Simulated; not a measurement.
This script for a phonon calculation by linear response of TaP, space group P-6m2 with the program, Python API holds a mistake.

Input file `POSCAR_tap`:
```text
TaP
1.0
   3.32030220    0.00000000    0.00000000
  -1.66015110    2.87546605    0.00000000
   0.00000000    0.00000000    3.31201095
Ta P
1 1
Direct
   0.66666667    0.33333333    0.00000000
   0.00000000    0.00000000    0.50000000
```

Script `tap_dfpt.py`:
```python
"""DFPT phonons of TaP."""

from pathlib import Path
import logging
import sys

import dft as az
from ase.io import read
import numpy as np

logging.basicConfig(stream=sys.stdout, format="%(levelname)s:%(name)s:%(message)s")
log = logging.getLogger("run")
log.setLevel(logging.INFO)

CUTOFF = 60
FUNCTIONAL = "pbesol"
SMEARING = "fermi_dirac"
MAX_ITERATIONS = 50
MESH = (10, 10, 10)

atoms = read("POSCAR_tap", format="vasp")
cell = az.Crystal.from_ase(atoms)

job = (
    cell.calculation()
    .basis(CUTOFF)  # cutoff of the orbital basis
    .functional(FUNCTIONAL)
    .occupations(SMEARING)  # fractional filling near the Fermi level
    .scf(max_iterations=MAX_ITERATIONS)
    .kpoints(*MESH)
    .phonons("dfpt", points=[(0, 0, 0), (0.5, 0, 0), (0.5, 0.5, 0)])
)
out = job.run(runs_dir="runs")
ph = out.phonons

for q in ph.qpoints:
    print("q =", np.round(q.q_frac, 3), "1/cm:", " ".join(f"{w:.1f}" for w in q.omega_inv_cm))
```

```console
$ python tap_dfpt.py
DeckWarning: basis.ecutwfc = 60 eV is below the records' recommended 420 eV, and the density's cutoff is lower with it unless basis.ecutrho_ratio is high enough to keep the records' density cutoff: compare with a run at a higher cutoff
RunWarning: eigensolver did not converge (k=58): 1 band(s) unlocked after 20 sweeps at ethr=1.00e-12 eV (lowest unlocked band 12, counted from 0; max residual 5.81e-6 eV among the unlocked bands, [...]
q = [0. 0. 0.] 1/cm: -385.1 -0.0 -0.0 0.0 260.1 260.1
q = [0.5 0.  0. ] 1/cm: -228.3 -220.3 -135.7 87.7 185.5 323.9
q = [0.5 0.5 0. ] 1/cm: -228.3 -220.3 -135.7 87.7 185.5 323.9
```
(Warnings from the package without file and line, shortened.)

No error stopped it. What is wrong with the input all the same?

The fault: the plane-wave cutoff is far below what the potentials need. The change:

```diff
--- before
+++ after
@@ -14,3 +14,3 @@
 
-CUTOFF = 60
+CUTOFF = 470
 FUNCTIONAL = "pbesol"
```

With that change:

```console
$ python tap_dfpt.py
q = [0. 0. 0.] 1/cm: -0.0 -0.0 0.0 333.5 360.0 360.0
q = [0.5 0.  0. ] 1/cm: 103.6 166.7 172.6 342.4 353.9 392.5
q = [0.5 0.5 0. ] 1/cm: 103.6 166.7 172.6 342.4 353.9 392.5
```

Reading the output:
- The cell isn't relaxed first, so the values belong to this volume.
- Spin-orbit coupling, which matters for elements this heavy, is left out.
- This cell is a computed structure, which may not be the phase found in nature.
- The structure is taken as given; imaginary modes can come from an unrelaxed or unstable start. Phonons of metals also depend on mesh and smearing.
- It ran for 110 s on 1 thread of Arm Neoverse V1, with other jobs on the host, peak memory 0.76 GiB.
